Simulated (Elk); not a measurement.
An Elk run on Ga2Pt with settings drawn from a wide range, so not all are converged; totals and levels move with the basis, and no second program has checked them. These are results of DFT, PBEsol, all-electron APW+lo, Dirac cores, scalar-relativistic bands with second-variational spin-orbit coupling in Elk 11.2.3 with local patches, not measurements. Elk's input is in atomic units.

Command: `OMP_NUM_THREADS=1 elk` The run took 16 min on 1 thread of Arm Neoverse N1 (shared host), peak memory 0.15 GiB.

```
tasks
  0
  110
  115
  10

xctype
  22

rgkmax
  8.5

gmaxvr
  16

lmaxapw
  9

lmaxo
  6

lmaxi
  2

nrmtscf
  1

nempty
  4

epspot
  1e-06

epsengy
  1e-05

maxscl
  60

swidth
  0.008

stype
  3

lradstp
  2

mixtype
  3

hmaxvr
  4

nxoapwlo
  1

tforce
  .true.

autolinengy
  .true.

spinorb
  .true.

sppath
  './'

avec
  0.00000000000 5.50960217900 5.50960217900
  5.50960217900 0.00000000000 5.50960217900
  5.50960217900 5.50960217900 0.00000000000

atoms
  2
  'Ga.in'
  2
  0.250000000000 0.250000000000 0.250000000000   0.000 0.000 0.000
  0.750000000000 0.750000000000 0.750000000000   0.000 0.000 0.000
  'Pt.in'
  1
  0.000000000000 0.000000000000 0.000000000000   0.000 0.000 0.000

ngridk
  7 7 7

wplot
  120 100 1
  -0.55 0.3
```

Muffin-tin radii in the species files: Pt 2.03, Ga 1.74 bohr.

The geometry is COD entry 9009033, unchecked; take it as a test cell. The listed cell was then made from it by scaling, straining or moving an atom.

Task: What does the run give?

Result: It did not converge (60 SCF iterations).
```
Warning(linengy): could not find 1 linearisation energies in s.c. loop 9
Warning(linengy): could not find 2 linearisation energies in s.c. loop 10
Warning(linengy): could not find 2 linearisation energies in s.c. loop 11
Warning(linengy): could not find 2 linearisation energies in s.c. loop 12
Warning(linengy): could not find 4 linearisation energies in s.c. loop 13
```
